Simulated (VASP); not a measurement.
# InAgTe₂: on-the-fly training of a machine-learned force field

InAgTe₂, I-42d (no. 122), 16 atoms in the cell. PBE, machine-learned force field (on-the-fly training); PAW potentials Te, In, Ag (PBE set).

Atoms in the training cell: 16; Temperature the field is meant for (K): 300; Ensemble of the training: NVT, Langevin, temperature ramp.

## Input

INCAR:
```
PREC = Normal
ENCUT = 330
EDIFF = 1E-6
ISMEAR = 0
SIGMA = 0.05
ALGO = Normal
LREAL = Auto
LASPH = True
NELM = 80
NELMIN = 4
LWAVE = False
LCHARG = False
GGA = PE
KPAR = 2
NCORE = 4
IBRION = 0
NSW = 3000
POTIM = 3
TEBEG = 150
TEEND = 390
ISYM = 0
MDALGO = 3
LANGEVIN_GAMMA = 10 10 10
ISIF = 2
RANDOM_SEED = 335010 0 0
ML_LMLFF = True
ML_MODE = train
NWRITE = 0
ML_MCONF = 600
ML_MB = 1200
```

KPOINTS:
```
k-points
0
Monkhorst-Pack
  2 2 1
```

POSCAR:
```
InAgTe2
1.0
    6.467200000000      0.000000000000      0.000000000000
    0.000000000000      6.467200000000      0.000000000000
    0.000000000000      0.000000000000     12.633100000000
Te In Ag
8 4 4
Direct
    0.242560012754      0.749513146379      0.373820424336
    0.753900716583      0.272339768671      0.875521042655
    0.233072767313      0.242719133269      0.628556114196
    0.753366839216      0.752530635600      0.119142394199
    0.241109612765      0.753044313666      0.875963575562
    0.733929971155      0.237423501427      0.369475341887
    0.255961725995      0.245472484321      0.121612169436
    0.766934015992      0.749414714511      0.622200538626
    0.503800449900      0.007699053443      0.242196578648
   -0.002381835660      0.490901032694      0.749177611711
   -0.011962692480      0.000191956897      0.499820064397
    0.497176480539      0.490277772404     -0.001881677484
   -0.010124897035      0.487426935185      0.251067603672
    0.489707911264      0.010857521968      0.753403381542
   -0.018534914885      0.002524698813     -0.005232523898
    0.500306691182      0.500404799535      0.490556095709
```

Commands:
```
cat potpaw_PBE.64/Te/POTCAR potpaw_PBE.64/In/POTCAR potpaw_PBE.64/Ag/POTCAR > POTCAR
# POSCAR: the crystal's sites, moved at random by about 0.06 A along each axis
mpirun -np 8 vasp_std > vasp.out
cp ML_ABN ../ML_AB.train
```

## Result

- MD steps with a DFT calculation: 175
- MD steps: 3000
- Force error on the training data while learning (meV/Å): 15.7
- Energy error on the training data while learning (meV/atom): 0.299
- Last threshold of the force error (eV/Å): 0.0136

Errors on the training data as learning went on:

| MD step | Energy (meV/atom) | Forces (meV/Å) | Stress (kbar) |
|---|---|---|---|
| 1 | 1.632 | 50.8 | 73.00 |
| 5 | 0.005 | 33.3 | 0.03 |
| 9 | 0.018 | 22.4 | 0.03 |
| 13 | 0.040 | 17.3 | 0.04 |
| 146 | 0.197 | 12.1 | 0.13 |
| 350 | 0.151 | 11.9 | 0.14 |
| 602 | 0.212 | 12.8 | 0.17 |
| 1009 | 0.223 | 13.5 | 0.18 |
| 1384 | 0.264 | 14.2 | 0.19 |
| 1480 | 0.272 | 14.8 | 0.21 |
| 1541 | 0.271 | 14.9 | 0.21 |
| 1850 | 0.258 | 15.0 | 0.22 |
| 2626 | 0.288 | 15.7 | 0.24 |
| 3000 | 0.299 | 15.7 | 0.23 |

DFT calculations in each fifth of the run: 66, 29, 46, 6, 28.

ML_LOGFILE:
```
ML_LOGFILE 0.2.5

* MEMORY INFORMATION ********************

Estimated memory consumption for ML force field generation (MB):

Persistent allocations for force field  :    285.5
|
|-- CMAT for basis  :     55.7
|-- SINV for basis  :      9.5
|-- FMAT for basis  :    126.8
|-- DESC for basis  :      9.9
|-- DESC product matrix  :      4.9

Persistent allocations for ab initio data     :      1.0
|
|-- Ab initio data  :      0.9
|-- Ab initio data (new)  :      0.0

Temporary allocations for sparsification  :     44.0
|
|-- SVD matrices  :     43.9

Other temporary allocations  :     29.4
|
|-- Descriptors  :      3.5
|-- Regression  :     22.0
|-- Prediction  :      3.9

Total memory consumption  :    373.7

********************

* MACHINE LEARNING SETTINGS ********************

General settings
------------------------------------------------------------
Machine learning operation mode in strings (supertag)  :         train (I) ML_MODE
Machine learning operation mode  :             0     ML_ISTART
Machine learning force field type  :        kernel     ML_TYPE
Controls the verbosity of the output at each MD step when machine learning is used  :             1     ML_OUTPUT_MODE
[... 436 lines left out ...]

Program part                                         system clock (sec)       cpu time (sec)
---------------------------------------------------|--------------------|-------------------
Setup (file I/O, parameters,...)                   |              0.426 |              0.317
Descriptor and design matrix                       |             20.697 |             17.101
Sparsification of configurations                   |              2.508 |              2.092
Regression                                         |              6.016 |              4.931
Prediction                                         |             44.152 |             35.892
---------------------------------------------------|--------------------|-------------------
TOTAL                                              |             73.799 |             60.334

********************
```

Limits: These errors are on the data that the field was fitted to, not on fresh structures.

VASP 6.6.1 took 643 s on 8 cores (Intel Xeon 6975P-C (Granite Rapids)), a shared host.
